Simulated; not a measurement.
# Hf2N2O: energy along a strain

Hf2N2O, Cc, a = 9.314 Å, b = 5.495 Å, c = 5.806 Å, β = 123.4°. The structure is a Materials Project entry; whether it is the stable form wasn't checked. The program: PBEsol, PAW, 420 eV, Γ-centred 6×6×6 mesh on 10 atoms, Gaussian smearing 0.05 eV; no spin polarisation. Cell vectors (Å): 4.657 -2.748 0.003; 4.657 2.748 0.003; -3.195 0.000 4.847. The cell is strained by x per cent times the pattern (1 1 0 0 0 0) in the order xx yy zz yz xz xy (engineering shears), with fractional coordinates held. y is the free energy over the start, V0 = 12.410 Å³/atom. Points with a strain past 8.5 % were computed too (5) and aren't used here.

```
x (%) y (meV/atom)
-7.50             ?
-3.75         71.07
 0.00          0.00
 3.75         59.89
 7.50        220.32
```

Task: Fit y = c2 x² + c3 x³ to the other rows, get the stiffness along the pattern, and predict the missing energy.

Result: Least squares on the rows shown. y = 4.6672 x² − 0.10023 x³. The clamped-ion stiffness p·C·p = 2 × 46.67 eV × 160.2 / 12.410 Å³ = 1205 GPa. At x = -7.50 the fit asked for gives 304.81 meV/atom. The run gave 310.19 meV/atom, so the fit is 5.38 meV/atom too low, 1.7 % of the span of the series, against an rms of 0.28 meV/atom on the fitted rows. The row lies outside the fitted range. With a term in x⁴ added, a fit to the same known rows (none to spare) predicts 309.76 meV/atom, so most of the miss is curvature that the known rows already hold.

Spin–orbit coupling is left out, which can shift energies with elements as heavy as these.

Cost: 10 runs of about 6.5 core-minutes in all, on Intel Xeon 6975P-C (Granite Rapids) (shared hosts).